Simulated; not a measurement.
# Run, Ta3Sb

Input file of the program:

```yaml
crystal:
  lattice:
    - [5.27759, 0.0, 0.0]
    - [0.0, 5.27759, 0.0]
    - [0.0, 0.0, 5.27759]
  atoms:
    - { symbol: Ta, position: [0.25, 0.0, 0.5] }
    - { symbol: Ta, position: [0.5, 0.75, 0.0] }
    - { symbol: Ta, position: [0.75, 0.0, 0.5] }
    - { symbol: Ta, position: [0.5, 0.25, 0.0] }
    - { symbol: Ta, position: [0.0, 0.5, 0.75] }
    - { symbol: Ta, position: [0.0, 0.5, 0.25] }
    - { symbol: Sb, position: [0.0, 0.0, 0.0] }
    - { symbol: Sb, position: [0.5, 0.5, 0.5] }
  symmetry: { tolerance: 0.0003 }
kpoints:
  mp_grid: { grid: [7, 7, 7], shift: [0, 0, 0] }
  band_path:
    path:
      - [0.0, 0.0, 0.0]
      - [0.0, 0.5, 0.0]
      - [0.5, 0.5, 0.0]
      - [0.0, 0.0, 0.0]
      - [0.5, 0.5, 0.5]
      - [0.0, 0.5, 0.0]
      - [0.5, 0.5, 0.5]
      - [0.5, 0.5, 0.0]
    npoints: 8
magnetization:
  spin_polarized: false
scf:
  occupations: { method: fermi_dirac }
  lower_state_search: "off"
  max_iter: 200
hamiltonian:
  pseudopotentials: { kind: paw }
  xc: pbe
basis:
  ecutwfc: 420
  fft_grid_basis: typed
output:
  forces: true
  stress: true
  eigenvalues: true
  bader: true
  populations: true
  elf: true
  write_potential: true
  volumetric_format: npy
  dos:
    e_range: [-12, 8]
    de: 0.05
    projected: { site_lists: { Sb: [Sb], Ta: [Ta] } }
checkpoint:
  read: saved_state
```

The run starts from an earlier solution of this cell. 

Excerpt of what it printed:

```
SCF iter   1: F=—  Δρ=2.20e-3  dr2=5.33e-3
SCF iter   2: F=—  Δρ=1.26e-3  dr2=1.82e-3
SCF iter   3: F=—  Δρ=1.02e-4  dr2=7.12e-6
SCF iter   4: F=—  Δρ=2.32e-5  dr2=4.55e-7
SCF iter   5: F=-72563.2888 eV  Δρ=3.87e-6  dr2=2.13e-8
Free energy (F): -72563.2888 eV
Harris-Foulkes:  -72563.2888 eV  (|F-HF|=8.61e-9)
Internal energy: -72563.1818 eV  (E = F + TS)
E sigma→0 (E₀):  -72563.2353 eV
Entropy (-TS):   -0.1070 eV (-13.379 meV/atom)
Fermi energy:    18.6580 eV
--- Per-component energies (eV) ---
  E_band       = -750.9044
  E_kinetic    = 2622.1684
  E_local      = -5685.3560  (includes V_loc(G=0)·N_el)
  E_nonlocal   = 821.3059
  E_hartree    = 2299.3521
  E_xc         = -1592.2663
  E_vxc        = -1423.5878  (∫ρ·V_xc dr)
  E_paw        = -59540.7684  (= ΣΔE_a)
  E_vpaw       = -1684.1444  (= ΣTr[D̂ρ^β])
  E_aug_tail   = 0.0008  (compensation charges beyond the density's cutoff)
  E_ewald      = -11487.6183
  E_smearing   = -0.1070  (= −TS)
--- Stress (GPa, compression-positive) ---
        2.2166       0.0000       0.0000
        0.0000       2.2166       0.0000
        0.0000       0.0000       2.2166
  P = ⅓ Tr σ = 2.2166 GPa (22.166 kbar)
--- Löwdin populations: 8 sites ---
  site symbol       q [e]
     0     Ta     12.9410
     1     Ta     12.9410
     2     Ta     12.9410
     3     Ta     12.9410
     4     Ta     12.9410
     5     Ta     12.9410
     6     Sb     14.7979
     7     Sb     14.7979
  spilling = 0.0070 (of n_electrons = 108.0000)
--- Bader charges: 8 sites ---
  site symbol  charge [e]  shift [e]
     0     Ta      0.3103     0.0000
     1     Ta      0.3103     0.0000
     2     Ta      0.3103     0.0000
     3     Ta      0.3103     0.0000
     4     Ta      0.3103     0.0000
     5     Ta      0.3103     0.0000
     6     Sb     -0.9309     0.0000
     7     Sb     -0.9309     0.0000
```

Total energies depend on the potentials used, so only differences within one code and one set of settings carry meaning.

Origin: a database entry at a rescaled volume.

The run behind this (8 atoms in its input) took 85 s (wall time) on one thread (processor not recorded). The program was a development build.
